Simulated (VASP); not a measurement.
# PtS (P4_2/mmc) in VASP: further runs, part 2 of 2

VASP 6.6.1. Earlier steps stand in the parts before.

### 4 Relaxation of cell and atoms, PBE

INCAR

```
SYSTEM = PtS
  PREC = Accurate
  ENCUT = 600
  EDIFF = 1E-7
  ISMEAR = 0
  SIGMA = 0.02
  LREAL = .False.
  LASPH = .True.
  NELM = 60
  ALGO = Normal
  ISIF = 3
  LWAVE = .False.
  LCHARG = .False.
  GGA = PE
  IBRION = 2
  NSW = 90
  EDIFFG = -0.005
```

KPOINTS

```
regular mesh
0
Gamma
  10 10 6
  0 0 0
```

POSCAR

```
PtS
1.0
    3.4944617300      0.0000000000      0.0000000000
    0.0000000000      3.4944617300      0.0000000000
    0.0000000000      0.0000000000      6.1162938900
Pt S
2 2
Direct
    0.5000000000      0.0000000000      0.5000000000
    0.0000000000      0.5000000000      0.0000000000
    0.0000000000      0.0000000000      0.7500000000
    0.0000000000      0.0000000000      0.2500000000
```

Potentials or basis: VASP PAW PBE potentials, release 64 (Pt, S).

The run is started by

```
cat potpaw_PBE.64/Pt/POTCAR potpaw_PBE.64/S/POTCAR > POTCAR
mpirun -np 1 vasp_std > vasp.out
```

OUTCAR:

```text
SYSTEM = PtS
   PREC = Accurate
   ENCUT = 600
   EDIFF = 1E-7
   ISMEAR = 0
   LREAL = .False.
   LASPH = .True.
   NELM = 60
   ISIF = 3
   GGA = PE
   IBRION = 2
   NSW = 90
   EDIFFG = -0.005

 ion  position               nearest neighbor table
   1  0.500  0.000  0.500-   3 2.32   4 2.32   3 2.32   4 2.32
   2  0.000  0.500  0.000-   3 2.32   4 2.32   3 2.32   4 2.32
   3  0.000  0.000  0.750-   1 2.32   2 2.32   2 2.32   1 2.32
   4  0.000  0.000  0.250-   1 2.32   2 2.32   2 2.32   1 2.32

  LATTYP: Found a simple tetragonal cell.
 ALAT       =     3.4944617300
 C/A-ratio  =     1.7502821214

  Lattice vectors:

 A1 = (   3.4944617300,   0.0000000000,   0.0000000000)
 A2 = (   0.0000000000,   3.4944617300,   0.0000000000)
 A3 = (   0.0000000000,   0.0000000000,   6.1162938900)

Analysis of symmetry for initial positions (statically):
=====================================================================
 Subroutine PRICEL returns:
 Original cell was already a primitive cell.

 Routine SETGRP: Setting up the symmetry group for a
 simple tetragonal supercell.

 Subroutine GETGRP returns: Found 16 space group operations
 (whereof  8 operations were pure point group operations)
 out of a pool of 16 trial point group operations.

The static configuration has the point symmetry D_2h.
 The point group associated with its full space group is D_4h.

Analysis of symmetry for dynamics (positions and initial velocities):
=====================================================================
 Subroutine PRICEL returns:
 Original cell was already a primitive cell.

 Routine SETGRP: Setting up the symmetry group for a
 simple tetragonal supercell.

 Subroutine GETGRP returns: Found 16 space group operations
 (whereof  8 operations were pure point group operations)
 out of a pool of 16 trial point group operations.

The dynamic configuration has the point symmetry D_2h.
 The point group associated with its full space group is D_4h.

 Subroutine INISYM returns: Found 16 space group operations
 (whereof  8 operations are pure point group operations),
 and found     1 'primitive' translations

----------------------------------------------------------------------------------------

                                     Primitive cell

  volume of cell :      74.6877

  direct lattice vectors                    reciprocal lattice vectors
     3.494461730  0.000000000  0.000000000     0.286167106  0.000000000  0.000000000
     0.000000000  3.494461730  0.000000000     0.000000000  0.286167106  0.000000000
     0.000000000  0.000000000  6.116293890     0.000000000  0.000000000  0.163497703

  length of vectors
     3.494461730  3.494461730  6.116293890     0.286167106  0.286167106  0.163497703

  position of ions in fractional coordinates (direct lattice)
     0.500000000  0.000000000  0.500000000
     0.000000000  0.500000000  0.000000000
     0.000000000  0.000000000  0.750000000
     0.000000000  0.000000000  0.250000000

  ion indices of the primitive-cell ions
   primitive index   ion index
                 1           1
                 2           2
                 3           3
[... 53 lines left out ...]
  0.200000  0.000000  0.166667      8.000000
 [... further k-points ...]
   k-points           NKPTS =     84   k-points in BZ     NKDIM =     84   number of bands    NBANDS=     20
   number of dos      NEDOS =    301   number of ions     NIONS =      4
   total plane-waves  NPLWV =  39200
   dimension x,y,z NGX =    28 NGY =   28 NGZ =   50
   dimension x,y,z NGXF=    56 NGYF=   56 NGZF=  100
   ions per type =               2   2
   NGX,Y,Z   is equivalent  to a cutoff of  13.32, 13.32, 13.59 a.u.
   NGXF,Y,Z  is equivalent  to a cutoff of  26.64, 26.64, 27.18 a.u.
 SYSTEM =  PtS
   PREC   = accura    normal or accurate (medium, high low for compatibility)
   ISTART =      0    job   : 0-new  1-cont  2-samecut
   ICHARG =      2    charge: 1-file 2-atom 10-const
   ISPIN  =      1    spin polarized calculation?
   LNONCOLLINEAR =      F non collinear calculations
   LSORBIT =      F    spin-orbit coupling
   LASPH  =      T    aspherical Exc in radial PAW
   ENCUT  =  600.0 eV  44.10 Ry    6.64 a.u.   6.98  6.98 12.22*2*pi/ulx,y,z
   NELM   =     60;   NELMIN=  2; NELMDL= -5     # of ELM steps
   EDIFF  = 0.1E-06   stopping-criterion for ELM
   LREAL  =      F    real-space projection
   EDIFFG = -.5E-02   stopping-criterion for IOM
   NSW    =     90    number of steps for IOM
   IBRION =      2    ionic relax: 0-MD 1-quasi-New 2-CG
   NFREE  =      1    steps in history (QN), initial steepest desc. (CG)
   ISIF   =      3    stress and relaxation
   ISYM   =      2    0-nonsym 1-usesym 2-fastsym
   POTIM  = 0.5000    time-step for ionic-motion
   TEBEG  =    0.0;   TEEND  =   0.0 temperature during run
   PSTRESS=    0.0 pullay stress
   NELECT =      32.0000    total number of electrons
   NUPDOWN=      -1.0000    fix difference up-down
   EMIN   =  10.00;   EMAX   =-10.00  energy-range for DOS
   EFERMI =   0.00;   METHOD = LEGACY
   ISMEAR =     0;   SIGMA  =   0.02  broadening in eV -4-tet -1-fermi 0-gaus
   EFERMI_NEDOS =   21; number of points for ismear=-14 and -15
   IALGO  =     38    algorithm
   IMIX   =      4    mixing-type and parameters
     AMIX     =   0.40;   BMIX     =  1.00
     AMIX_MAG =   1.60;   BMIX_MAG =  1.00
  volume/ion in A,a.u.               =      18.67       126.00
  Fermi-wavevector in a.u.,A,eV,Ry     =   1.234171  2.332244 20.724081  1.523177
  Thomas-Fermi vector in A             =   2.368871
   LORBIT       =      0    0 simple, 1 ext, 2 COOP (PROOUT), +10 PAW based schemes
   GGA     = PE    functional components
   LHFCALC =     F    Hartree Fock is set to
   AEXX    =    0.0000 exact exchange contribution
   IVDW    =     0    specifies the selected vdW correction
   LEPSILON=     F    determine dielectric tensor
   LRPA    =     F    only Hartree local field effects (RPA)
 conjugate gradient relaxation of ions
 non-spin polarized calculation
 Gauss-broadening in eV      SIGMA  =   0.02
  energy-cutoff  :      600.00
  volume of cell :       74.69
 maximum number of plane-waves:      2524
 NGX is ok and might be reduce to    28
   NGX = 13   NGY = 13   NGZ = 25

--------------------------------------- Ionic step        1  -------------------------------------------

 number of electron      32.0000002 magnetization

 Free energy of the ion-electron system (eV)
  ---------------------------------------------------
  ext. energy  EPLUGINS =         0.00000000
  ---------------------------------------------------
  free energy    TOTEN  =       -22.14743311 eV

  energy without entropy =      -22.14743311  energy(sigma->0) =      -22.14743311

------------------------ aborting loop because EDIFF is reached ----------------------------------------

  FORCE on cell =-STRESS in cart. coord.  units (eV):
  Direction    XX          YY          ZZ          XY          YZ          ZX
  --------------------------------------------------------------------------------------
  -------------------------------------------------------------------------------------
  Total        1.1233207      1.1233207      0.9758766     -0.0000000      0.0000000      0.0000000
  in kB       24.0971358     24.0971358     20.9342103     -0.0000000      0.0000000      0.0000000
  external PRESSURE =      23.0428273 kB  Pullay stress =       0.0000000 kB
[... 139 lines left out ...]
--------------------------------------- Ionic step        5  -------------------------------------------

 number of electron      32.0000001 magnetization

 Free energy of the ion-electron system (eV)
  ---------------------------------------------------
  ext. energy  EPLUGINS =         0.00000000
  ---------------------------------------------------
  free energy    TOTEN  =       -22.15785140 eV

  energy without entropy =      -22.15785140  energy(sigma->0) =      -22.15785140

 E-fermi :   6.5088     XC(G=0): -10.7381

 val. band max:        6.4281507782   @ k =   0.5000   0.5000   0.0000
 cond. band min:       6.7859190489   @ k =   0.5000   0.5000   0.0000
 fundamental gap:      0.3577682706
 Fermi energy:         6.5088178976

 k-point     1 :       0.0000    0.0000    0.0000
  band No.  band energies     occupation
      1      -8.8447      2.00000
      2      -6.7383      2.00000
      3      -2.2158      2.00000
      4       0.2838      2.00000
      5       0.2838      2.00000
      6       2.3259      2.00000
[... 541 lines left out ...]
     19      10.9458      0.00000
     20      11.6248      0.00000

 [... further k-points ...]

------------------------ aborting loop because EDIFF is reached ----------------------------------------

  FORCE on cell =-STRESS in cart. coord.  units (eV):
  Direction    XX          YY          ZZ          XY          YZ          ZX
  --------------------------------------------------------------------------------------
  -------------------------------------------------------------------------------------
  Total       -0.0004146     -0.0004146     -0.0011088      0.0000000      0.0000000      0.0000000
  in kB       -0.0087300     -0.0087300     -0.0233483      0.0000000      0.0000000      0.0000000
  external PRESSURE =      -0.0136028 kB  Pullay stress =       0.0000000 kB
[... 19 lines left out ...]
  FREE ENERGIE OF THE ION-ELECTRON SYSTEM (eV)
  ---------------------------------------------------
  free  energy   TOTEN  =       -22.1578513952 eV

  energy  without entropy=      -22.1578513952  energy(sigma->0) =      -22.15785140

 reached required accuracy - stopping structural energy minimisation
```

It took 4.1 min on 1 thread of Intel Xeon Platinum 8488C (Sapphire Rapids), shared host; peak memory 0.29 GiB.

What came out:

| Property | Result |
| --- | --- |
| Free energy | -22.1579 eV |
| Relaxed volume | 19.02 Å³/atom |
| Relaxed cell | a = 3.529 Å, b = 3.529 Å, c = 6.109 Å, α = 90.00°, β = 90.00°, γ = 90.00° |
| Space group after relaxing (to 0.05 Å) | P4_2/mmc (No. 131) |
| Energy gained by relaxing | 2.6 meV/atom |
| Ionic steps | 5 |
| Pressure after relaxing | 0.0 GPa |
| Band gap on the k mesh | 0.36 eV, direct |

The path:
```csv
step,energy change (eV),largest force (eV/Å),pressure (GPa),volume (Å³)
1,0.0000,0.0000,2.30,74.69
2,0.0075,0.0000,-2.98,77.63
3,-0.0086,0.0000,-0.04,75.91
4,-0.0101,0.0000,-0.02,76.01
5,-0.0104,0.0000,0.00,76.09
```

Final structure:
```cif
data_structure
_symmetry_space_group_name_H-M 'P 1'
_symmetry_Int_Tables_number 1
_cell_length_a 3.5292
_cell_length_b 3.5292
_cell_length_c 6.1091
_cell_angle_alpha 90.000
_cell_angle_beta 90.000
_cell_angle_gamma 90.000
_cell_volume 76.09
loop_
_atom_site_label
_atom_site_type_symbol
_atom_site_fract_x
_atom_site_fract_y
_atom_site_fract_z
_atom_site_occupancy
Pt1 Pt 0.50000 0.00000 0.50000 1
Pt2 Pt 0.00000 0.50000 0.00000 1
S1 S 0.00000 0.00000 0.75000 1
S2 S 0.00000 0.00000 0.25000 1
```

Levels at points of the mesh, in eV from the valence-band top:
```tsv
k point	band 13	band 14	band 15	band 16	band 17	band 18	band 19	band 20
(0.00, 0.00, 0.00)	-2.05	-1.77	-1.75	-1.36	3.36	3.36	3.53	5.29
(0.50, 0.00, 0.00)	-2.00	-0.88	-0.41	-0.36	1.53	2.60	2.71	4.97
(0.50, 0.50, 0.00)	-2.28	-1.77	0.00	0.00	0.36	1.46	4.10	5.82
(0.00, 0.00, 0.50)	-1.90	-1.90	-0.34	-0.34	1.49	1.49	5.57	5.57
(0.50, 0.00, 0.50)	-2.06	-1.77	-1.69	-0.50	1.98	3.39	3.95	5.60
(0.50, 0.50, 0.50)	-1.04	-1.04	-0.20	-0.20	1.58	1.58	3.47	3.47
```

Caveat: spin-orbit coupling is left out, which moves the levels of the heavy elements.

### 5 Summary

```tsv
level	potentials or basis	gap on the mesh (eV)	pressure (GPa)	relaxed volume (Å³/atom)
PBEsol	VASP PAW PBE potentials, release 64 (Pt, S)	0.46	0.0	18.31
LDA	VASP PAW LDA potentials, release 64 (Pt, S)	0.48	0.0	17.97
PBE	VASP PAW PBE potentials, release 64 (Pt, S)	0.36	0.0	19.02
```

Alike in all rows: task relaxation of cell and atoms; no spin polarisation; cell relaxed; k mesh 10 × 10 × 6; cutoff (eV) 600; smearing gaussian 0.02 eV.

Caveats: spin-orbit coupling is left out, which moves the levels of the heavy elements; the PAW data sets were made with another functional, which shifts forces and pressure a little (some runs).

Absolute energies hang on the potentials; compare differences alone.
